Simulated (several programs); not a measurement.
## What each method gives for LiHF2 (R-3m)

LiHF2 (R-3m) from a database structure, relaxed with r2SCAN+rVV10 in the unnamed code, was computed with several methods. Space group R-3m (No. 166), trigonal; a = 2.935 Å, c = 13.093 Å in the conventional setting, 8.14 Å³ an atom. Around Li lie 6 F at 1.99 Å; around H lie 2 F at 1.13 Å; around F lie 1 H at 1.13 Å and 3 Li at 1.99 Å. Spin-unpolarised throughout; all numbers are computed.

```cif
data_structure
_symmetry_space_group_name_H-M 'R-3m:H'
_symmetry_Int_Tables_number 166
_cell_length_a 2.9354
_cell_length_b 2.9354
_cell_length_c 13.0934
_cell_angle_alpha 90.000
_cell_angle_beta 90.000
_cell_angle_gamma 120.000
_cell_volume 97.71
loop_
_atom_site_label
_atom_site_type_symbol
_atom_site_symmetry_multiplicity
_atom_site_Wyckoff_symbol
_atom_site_fract_x
_atom_site_fract_y
_atom_site_fract_z
_atom_site_occupancy
Li1 Li 3 a 0.00000 0.00000 0.00000 1
H1 H 3 b 0.33333 0.66667 0.16667 1
F1 F 6 c 0.33333 0.66667 0.08007 1
```

Gaps and times are for a single point on this cell; volume and bulk modulus come from each method's own relaxation or energy curve at fixed shape, which is too stiff where a cell has free coordinates or axes. Times are rough, from shared hosts (Arm Neoverse N1; Arm Neoverse V2). A double dagger marks a value from a curve with shape and coordinates held. Gaps from k meshes are read at a limited set of points (mesh, symmetry points, PBE's band edges), so each method's own least gap may be somewhat smaller. Minimal bases can be far off for gaps. Times of the plane-wave ladder aren't listed, since it ran on unlike processors and cards. Curves at held shape can't give the bulk modulus of a layered or molecular crystal, so none is listed. GLLB-SC's gap includes the derivative discontinuity. G0W0 is at finite bands, cutoff and mesh. d marks a direct gap, i an indirect one (no mark: not told apart), a dash a value that wasn't computed or didn't pass its checks.

```json
{"method": "PBE-D3(BJ)", "kind": "semilocal", "gap (eV)": "–", "own volume (Å³/atom)": "8.55", "bulk modulus (GPa)": "–", "atoms computed": "4", "processor time": "–"}
{"method": "r2SCAN+rVV10", "kind": "semilocal", "gap (eV)": "–", "own volume (Å³/atom)": "8.14", "bulk modulus (GPa)": "–", "atoms computed": "4", "processor time": "–"}
{"method": "PBE-D4", "kind": "semilocal", "gap (eV)": "–", "own volume (Å³/atom)": "8.70", "bulk modulus (GPa)": "–", "atoms computed": "4", "processor time": "–"}
{"method": "light PBE (260 eV and a coarse mesh)", "kind": "light plane-wave", "gap (eV)": "8.47 i", "own volume (Å³/atom)": "–", "bulk modulus (GPa)": "–", "atoms computed": "4", "processor time": "0.56 s"}
{"method": "PBE", "kind": "semilocal", "gap (eV)": "8.46 i", "own volume (Å³/atom)": "–", "bulk modulus (GPa)": "–", "atoms computed": "4", "processor time": "–"}
{"method": "PBE/single zeta (GPAW)", "kind": "small basis", "gap (eV)": "7.01 d", "own volume (Å³/atom)": "–", "bulk modulus (GPa)": "–", "atoms computed": "4", "processor time": "–"}
{"method": "r2SCAN", "kind": "semilocal", "gap (eV)": "9.24 i", "own volume (Å³/atom)": "–", "bulk modulus (GPa)": "–", "atoms computed": "4", "processor time": "–"}
{"method": "LDA", "kind": "semilocal", "gap (eV)": "8.09 i", "own volume (Å³/atom)": "–", "bulk modulus (GPa)": "–", "atoms computed": "4", "processor time": "–"}
{"method": "GLLB-SC (GPAW)", "kind": "model potential", "gap (eV)": "14.28", "own volume (Å³/atom)": "–", "bulk modulus (GPa)": "–", "atoms computed": "4", "processor time": "–"}
{"method": "PBE/SZV (CP2K)", "kind": "small basis", "gap (eV)": "7.50 i", "own volume (Å³/atom)": "–", "bulk modulus (GPa)": "–", "atoms computed": "4", "processor time": "–"}
{"method": "PBE/DZVP (CP2K)", "kind": "small basis", "gap (eV)": "8.50 i", "own volume (Å³/atom)": "8.72‡", "bulk modulus (GPa)": "–", "atoms computed": "4", "processor time": "–"}
{"method": "G0W0@LDA (140 eV screening cutoff)", "kind": "many-body", "gap (eV)": "12.68", "own volume (Å³/atom)": "–", "bulk modulus (GPa)": "–", "atoms computed": "4", "processor time": "–"}
{"method": "PBE0", "kind": "hybrid", "gap (eV)": "11.54 i", "own volume (Å³/atom)": "–", "bulk modulus (GPa)": "–", "atoms computed": "4", "processor time": "–"}
{"method": "HSE06", "kind": "hybrid", "gap (eV)": "10.76 i", "own volume (Å³/atom)": "–", "bulk modulus (GPa)": "–", "atoms computed": "4", "processor time": "–"}
{"method": "G0W0@HSE06 (140 eV screening cutoff)", "kind": "many-body", "gap (eV)": "13.65", "own volume (Å³/atom)": "–", "bulk modulus (GPa)": "–", "atoms computed": "4", "processor time": "–"}
{"method": "DDH-PBE0", "kind": "hybrid", "gap (eV)": "14.72 d", "own volume (Å³/atom)": "–", "bulk modulus (GPa)": "–", "atoms computed": "4", "processor time": "–"}
{"method": "Hartree-Fock", "kind": "exact exchange", "gap (eV)": "20.42 d", "own volume (Å³/atom)": "–", "bulk modulus (GPa)": "–", "atoms computed": "4", "processor time": "–"}
{"method": "r2SCANh", "kind": "hybrid", "gap (eV)": "10.34 i", "own volume (Å³/atom)": "–", "bulk modulus (GPa)": "–", "atoms computed": "4", "processor time": "–"}
{"method": "G0W0@r2SCAN (210 eV screening cutoff)", "kind": "many-body", "gap (eV)": "13.33", "own volume (Å³/atom)": "–", "bulk modulus (GPa)": "–", "atoms computed": "4", "processor time": "–"}
{"method": "G0W0@PBE (220 eV screening cutoff)", "kind": "many-body", "gap (eV)": "12.95", "own volume (Å³/atom)": "–", "bulk modulus (GPa)": "–", "atoms computed": "4", "processor time": "–"}
```

Against HSE06 (10.76 eV) and with closed or daggered gaps left aside, the nearest gap at the points sampled is that of r2SCANh (-0.42 eV) and the farthest that of Hartree-Fock (+9.66 eV). HSE06 is only a yardstick of convenience: for gaps this wide it usually falls short of measured ones, so a larger value can be the better one.
